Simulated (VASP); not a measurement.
Crystal: NbTe2.

```
Nb Te
1.0
     7.36821   -1.82100    0.00000
     7.36821    1.82100    0.00000
    -3.27000    0.00000    8.78622
Nb Te
3 6
Cartesian
  2.9918 0.0000 6.2277
  8.4747 0.0000 2.5585
  0.0000 0.0000 0.0000
  8.3297 0.0000 5.4545
  3.1367 0.0000 3.3317
  -0.9556 0.0000 2.7220
  12.4220 0.0000 6.0643
  1.9236 0.0000 8.7019
  9.5429 0.0000 0.0843
```

- Program: VASP 6.6.1
- Task: relaxation of cell and atoms
- Functional: PBE
- Dispersion: D3(BJ)
- Potentials or basis: VASP PAW PBE potentials, release 64 (Nb_sv, Te)
- Cutoff: 600 eV
- k mesh: 10 × 10 × 4
- Occupations: methfessel-paxton, width 0.1 eV
- Spin: no spin polarisation

At the start: pressure -2.0 GPa; volume 26.20 Å³/atom.

Q: Where does the relaxation end?

A: Over 19 steps the energy falls by 9.6 meV/atom and the volume is 24.97 Å³/atom (-4.7 %); space group C2/m (No. 12, to 0.05 Å).

Step by step:
| step | energy change (eV) | largest force (eV/Å) | pressure (GPa) | volume (Å³) |
| --- | --- | --- | --- | --- |
| 1 | 0.0000 | 0.3471 | -2.04 | 235.78 |
| 2 | 0.0049 | 0.7093 | 2.51 | 224.58 |
| 3 | -0.0399 | 0.2959 | 0.06 | 230.23 |
| 4 | -0.0584 | 0.2345 | 0.02 | 228.96 |
| 5 | -0.0696 | 0.1385 | 0.00 | 226.91 |
| 6 | -0.0795 | 0.0610 | -0.12 | 226.23 |
| 7 | -0.0837 | 0.1398 | -0.26 | 225.31 |
| 8 | -0.0811 | 0.1105 | 0.72 | 222.76 |
| 9 | -0.0855 | 0.0891 | 0.12 | 224.31 |
| 10 | -0.0859 | 0.0599 | -0.11 | 224.84 |
| 11 | -0.0862 | 0.0323 | -0.03 | 224.64 |
| 12 | -0.0863 | 0.0228 | 0.04 | 224.53 |
| 13 | -0.0863 | 0.0242 | 0.07 | 224.50 |
| 14 | -0.0864 | 0.0206 | 0.05 | 224.58 |
| 15 | -0.0865 | 0.0178 | -0.03 | 224.82 |
| 16 | -0.0865 | 0.0173 | -0.02 | 224.77 |
| 17 | -0.0866 | 0.0154 | 0.00 | 224.74 |
| 18 | -0.0866 | 0.0167 | 0.01 | 224.72 |
| 19 | -0.0867 | 0.0098 | 0.00 | 224.75 |

Final structure:
```
CELL_PARAMETERS angstrom
7.18202 -1.80198 0.04982
7.18202 1.80198 0.04982
-3.12793 0.00000 8.66132
ATOMIC_POSITIONS crystal
Nb 0.36282 0.36282 0.71184
Nb 0.63718 0.63718 0.28816
Nb 0.00000 0.00000 0.00000
Te 0.70120 0.70120 0.62073
Te 0.29880 0.29880 0.37927
Te 0.99951 0.99951 0.31135
Te 0.00049 0.00049 0.68865
Te 0.34781 0.34781 0.99344
Te 0.65219 0.65219 0.00656
```

Caveat: pairwise dispersion overbinds metals, which lowers pressure and volume.

Run time: the PBE+D3(BJ) cell relaxation behind this (9 atoms in its input) took 68 min on one NVIDIA H100 GPU, with one MPI rank of AMD EPYC 7R13 (Zen 3). Command: `mpirun -np 1 vasp_std > vasp.out`. The host and GPU were shared with other jobs.
